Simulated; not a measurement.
# TaAl3 (101): surface energy and levels

The task, for TaAl3: compute energy, relaxation and work function or band edges of the (101) face.

Method: DFT PBE, scalar-relativistic, plane waves, PAW.

2 further runs of the same task are left out: 1 that didn't finish, 1 set aside as unsound or not needed.

## Step 1: The starting structure

Symmetry: I4/mmm, No. 139, tetragonal system. Conventional cell: a = 3.859 Å, b = 3.859 Å, c = 8.565 Å, α = 90.00°, β = 90.00°, γ = 90.00°. Ta (site symmetry 4/mmm) has 12 Al at 2.73 to 2.88 Å as nearest neighbours. Al (site symmetry 4/mmm) is surrounded by 4 Ta at 2.73 Å and 8 Al at 2.88 Å. Al (site symmetry -4m2) is surrounded by 8 Al at 2.73 to 2.88 Å and 4 Ta at 2.88 Å.

Coordinates:

```xyz
4
Lattice="-1.9296 1.9296 4.2825 1.9296 -1.9296 4.2825 1.9296 1.9296 -4.2825" Properties=species:S:1:pos:R:3 pbc="T T T"
Ta    0.0000    0.0000    4.2825
Al    0.0000    0.0000    0.0000
Al    0.0000    1.9296    2.1412
Al    1.9296    0.0000    2.1412
```

It is the result of an earlier relaxation at this level (volume 15.94 Å³/atom; gap on the mesh: none (metal)).

## Step 2: Bulk reference on the slab's mesh

Input file input.yaml:

```yaml
crystal:
  lattice:
    - [3.8591726328, 0.0, 0.0]
    - [-1.9295863164, 4.6971065615, 0.0]
    - [0.0, 1.5853603932, 3.5185005093]
  atoms:
    - { symbol: Ta, position: [0.5, 0.0, 0.5] }
    - { symbol: Al, position: [0.0, 0.0, 0.0] }
    - { symbol: Al, position: [0.25, 0.5, 0.25] }
    - { symbol: Al, position: [0.75, 0.5, 0.75] }
basis:
  ecutwfc: 420
kpoints:
  mp_grid: { grid: [10, 8, 10] }
hamiltonian:
  xc: pbe
scf:
  occupations: { method: gaussian, width: 0.1 }
output:
  forces: true
  stress: true
  eigenvalues: true
  write_density: true
  write_potential: true
  elf: true
  volumetric_format: npy
```

Started as:

```sh
dft run input.yaml --threads 2 --pin off --max-ram 5632MiB --backend cpu --events-out ev --progress --plain --runs-dir out
```

The program printed, shortened:

```text
Warning: crystal.symmetry: narrowed to the stabiliser of the k-point mesh — unitary ops 16 → 4; excluded 12 operations that carry a point of the 10×8×10 mesh (shift [0, 0, 0]) off the mesh (the run samples exactly the mesh kpoints.mp_grid names, as under crystal.symmetry.detect: false, [...]
Warning: RAYON_NUM_THREADS=2 ignored (pool sized by the plan → 2); use --threads N
[...]
Pseudopotentials: kind: paw
Pseudopotential: Ta, paw, valence charge 13, recommended cutoff 420 eV (normal), Ta.paw
Pseudopotential: Al, paw, valence charge 3, recommended cutoff 420 eV (normal), Al.paw
Functional definition: PBE
[...]
Crystal: 4 atoms, lattice volume = 63.780 Å³
Basis set: ecut = 420 eV, 1291 PW (Γ), exchange–correlation on 54×72×54 points (8 copies of the dense FFT grid, shifted against one another)
Bands: 15, of which v1, the nominal top of the filled ones, is band 11 counted from 1 (10 counted from 0)
Symmetry: 4 space group operations
k-points: 227 of 800
[...]
SCF iter   1: F=—  HF=-11546.021869 eV  |F-HF|=—  |Δ(HF+E_count)|=         —  Δρ=2.08e-3  dr2=2.66e-3  ethr=1.77e-3  ⟨swp⟩=5.6  Hψ=20227  notcnv=0
[...]
SCF iter   6: F=-11546.021959 eV  HF=-11546.021959 eV  |F-HF|=5.64e-11  |Δ(HF+E_count)|=  4.64e-10  Δρ=7.62e-7  dr2=3.29e-10  ethr=7.74e-11  ⟨swp⟩=5.3  Hψ=18854  notcnv=0
the search or the solves at the SCF's close seem to have found levels that the self-consistency loop had missed (the run counts 1). By its estimate they hold under 1e-12 electrons; where the run keeps them, the occupations were computed again with them
[...]
SCF converged after 6 iterations
Free energy (F): -11546.021959 eV
[...]
E sigma→0 (E₀):  -11546.020291 eV
Entropy (-TS):   -0.003336 eV (-0.834 meV/atom)
Fermi energy:    11.652072 eV
[...]
--- Forces (eV/Å), atoms counted from 1 ---
  atom   1  Ta    -0.00000000    -0.00000000     0.00000000
  atom   2  Al     0.00000000     0.00000000     0.00000000
  atom   3  Al    -0.00168494    -0.00069218    -0.00153620
  atom   4  Al     0.00168494     0.00069218     0.00153620
[...]
--- Stress (GPa, compression-positive) ---
       -0.050988       0.006720       0.008244
        0.006721       0.051814      -0.049061
        0.008244      -0.049061      -0.027647
  P = ⅓ Tr σ = -0.0089 GPa (-0.089 kbar)
--- Band table (eV; the first three rows and the last of 227) ---
  k-point 0: bands = ["-56.0290", "-22.6461", "-22.6456", "-22.4628", "0.7869", "7.6599", "8.6683", "8.8290", "9.4233", "9.4237", "11.7961", "12.8933", "12.8938", "13.2850", "13.5966"]
[...]
```

Wall time 7.5 s (2 threads of Arm Neoverse V1, shared host); peak memory 0.47 GiB.

Bulk reference and slab share their plane, in-plane mesh and smearing. Its energy with the smearing taken to zero: -2886.5051 eV/atom.

## Step 3: Cutting the (101) slab

Miller indices refer to the conventional cell of the relaxed bulk, I4/mmm (No. 139): a = 3.859 Å, b = 3.859 Å, c = 8.565 Å, α = 90.00°, β = 90.00°, γ = 90.00°.

Cut from the relaxed bulk: a (101) slab, 9.7 Å thick as cut, with 15 Å of vacuum; its outer planes are Al (top) and Ta (bottom).

The slab as cut. Layers, bottom to top:

```tsv
plane	atoms per cell	height over the lowest (Å)
1	Ta	0.00
2	Al	0.88
3	Al	1.76
4	Al	2.64
5	Ta	3.52
6	Al	4.40
7	Al	5.28
8	Al	6.16
9	Ta	7.04
10	Al	7.92
11	Al	8.80
12	Al	9.68
```

## Step 4: The slab as cut, atoms at the bulk's places

A dipole layer in the vacuum cancels the field that periodic copies would set up if the slab's two faces differ.

Input file input.yaml:

```yaml
crystal:
  lattice:
    - [3.8591726328, 0.0, 0.0]
    - [-1.9295863164, 4.6971065615, 0.0]
    - [0.0, 0.0, 24.6758764006]
  atoms:
    - { symbol: Ta, position: [0.5843796267, 0.1687592534, 0.3039405725] }
    - { symbol: Al, position: [0.8765694401, 0.7531388801, 0.3395877411] }
    - { symbol: Al, position: [0.1687592534, 0.3375185069, 0.3752349098] }
    - { symbol: Al, position: [0.4609490668, 0.9218981336, 0.4108820784] }
    - { symbol: Ta, position: [0.7531388801, 0.5062777603, 0.446529247] }
    - { symbol: Al, position: [0.0453286935, 0.090657387, 0.4821764157] }
    - { symbol: Al, position: [0.3375185069, 0.6750370137, 0.5178235843] }
    - { symbol: Al, position: [0.6297083202, 0.2594166404, 0.553470753] }
    - { symbol: Ta, position: [0.9218981336, 0.8437962671, 0.5891179216] }
    - { symbol: Al, position: [0.2140879469, 0.4281758938, 0.6247650902] }
    - { symbol: Al, position: [0.5062777603, 0.0125555206, 0.6604122589] }
    - { symbol: Al, position: [0.7984675736, 0.5969351473, 0.6960594275] }
basis:
  ecutwfc: 420
kpoints:
  mp_grid: { grid: [10, 8, 1] }
hamiltonian:
  xc: pbe
scf:
  occupations: { method: gaussian, width: 0.1 }
output:
  forces: true
  eigenvalues: true
  write_density: true
  write_potential: true
  elf: true
  volumetric_format: npy
efield:
  axis: 3
  dipole_correction: true
  ramp_width: 0.04
```

Started as:

```sh
dft run input.yaml --threads 2 --pin off --max-ram 5632MiB --backend cpu --events-out ev --progress --plain --runs-dir out
```

The program printed, shortened:

```text
Warning: crystal.symmetry: narrowed to the stabiliser of the k-point mesh — unitary ops 2 → 1; excluded 1 operation that carries a point of the 10×8×1 mesh (shift [0, 0, 0]) off the mesh (the run samples exactly the mesh kpoints.mp_grid names, as under crystal.symmetry.detect: false, and [...]
Warning: RAYON_NUM_THREADS=2 ignored (pool sized by the plan → 2); use --threads N
[...]
[... 4 set-up lines as earlier in the session ...]
[...]
Crystal: 12 atoms, lattice volume = 447.298 Å³
Basis set: ecut = 420 eV, 8791 PW (Γ), exchange–correlation on 54×72×360 points (8 copies of the dense FFT grid, shifted against one another)
Bands: 45, of which v1, the nominal top of the filled ones, is band 33 counted from 1 (32 counted from 0)
Symmetry: 1 space group operations
k-points: 42 of 80 (time reversal used)
[...]
WARN: The output density's exchange-correlation potential varies sharply where the density is thin. Do not read a vacuum level from v_tot or v_xc, or from such a field of the output density. On a cell that repeats whose density bears no net charge and no dipole along the vacuum's axis use [...]
SCF converged after 8 iterations
Free energy (F): -34632.043926 eV
[...]
E sigma→0 (E₀):  -34632.022163 eV
Entropy (-TS):   -0.043527 eV (-3.627 meV/atom)
Fermi energy:    2.624947 eV
Dipole field:    D = -0.047009 V/Å  (p = -0.116203 e·Å, saw-weighted, corrected)
Work function:   Φ+ = 4.6138 eV   Φ− = 3.4538 eV
Levels:          The Fermi level and band energies are counted from a zero that moves with the ramp; work functions are not
[...]
--- Forces (eV/Å), atoms counted from 1 ---
  atom   1  Ta    -0.00051202     0.04912150     1.56158744
  atom   2  Al     0.00018626    -0.09744238    -0.64588033
  atom   3  Al    -0.00003002    -0.01630359    -0.82781434
  atom   4  Al    -0.00021065     0.05783865    -0.33491831
  atom   5  Ta    -0.00010112     0.06757603    -0.00337094
  atom   6  Al     0.00010613    -0.01883421     0.04708454
  atom   7  Al    -0.00083308    -0.00279497     0.12733737
  atom   8  Al     0.00034438     0.01322236     0.08478105
[...]
--- Band table (eV; the first three rows and the last of 42) ---
[...]
```

Wall time 67 s (2 threads of Arm Neoverse V1, shared host); peak memory 0.98 GiB.

From the log: work function 4.61 eV (top face), 3.45 eV (bottom face); dipole along +c -0.116 e·Å per cell.

Axes a, b and c in the maps are those of this run's conventional cell (a, b, c = 9.394, 3.859, 24.676 Å).

Density in a lattice plane of the grid's cell (edges 9.39 and 24.68 Å, at 0.000 of the third edge), which holds Ta and Al.

Ten even steps from ' ' (0.00 e/Å³) to '@' (4.36 e/Å³):
```
                    
                    
                    
                    
                    
                    
                    
==                @@
                  ..
                    
              %%@@  
                    
                    
          --%%..    
                    
                    
                    
                    
                    
                    
```
Columns run along the first of these edges and rows up along the second, over one cell in 10 and 20 even steps from the bottom left corner. Atoms in the plane (fractional): Ta at (0.58, 0.30), Al at (0.88, 0.34), Al at (0.17, 0.38), Al at (0.46, 0.41), Ta at (0.75, 0.45), Al at (0.05, 0.48), Al at (0.34, 0.52), Al at (0.63, 0.55), Ta at (0.92, 0.59), Al at (0.21, 0.62), Al at (0.51, 0.66), Al at (0.80, 0.70).

ELF in the same plane.

Values, 12 rows by 6 columns:
```
0.00 0.00 0.00 0.00 0.00 0.00
0.00 0.00 0.01 0.00 0.01 0.03
0.06 0.05 0.31 0.23 0.72 0.85
0.35 0.49 0.37 0.33 0.63 0.43
0.63 0.47 0.61 0.55 0.34 0.50
0.12 0.53 0.01 0.20 0.53 0.25
0.28 0.65 0.62 0.01 0.16 0.24
0.63 0.71 0.20 0.26 0.16 0.02
0.48 0.37 0.07 0.02 0.09 0.29
0.03 0.03 0.00 0.00 0.00 0.00
0.00 0.00 0.00 0.00 0.00 0.00
0.00 0.00 0.00 0.00 0.00 0.00
```
Columns run along the first of these edges and rows up along the second, over one cell in 6 and 12 even steps from the bottom left corner. Atoms in the plane (fractional): Ta at (0.58, 0.30), Al at (0.88, 0.34), Al at (0.17, 0.38), Al at (0.46, 0.41), Ta at (0.75, 0.45), Al at (0.05, 0.48), Al at (0.34, 0.52), Al at (0.63, 0.55), Ta at (0.92, 0.59), Al at (0.21, 0.62), Al at (0.51, 0.66), Al at (0.80, 0.70).

Both are smooth fields of the valence electrons: close to the nuclei they are not physical.

The highest ELF values outside the cores: 0.90 beside Al, off the lines to its neighbours, 1.1 Å from Al; 0.88 on the Al–Al line, 1.2 Å from Al; 0.80 on the Al–Ta line, 1.1 Å from Al.

(Part 1 of 2 ends here.)
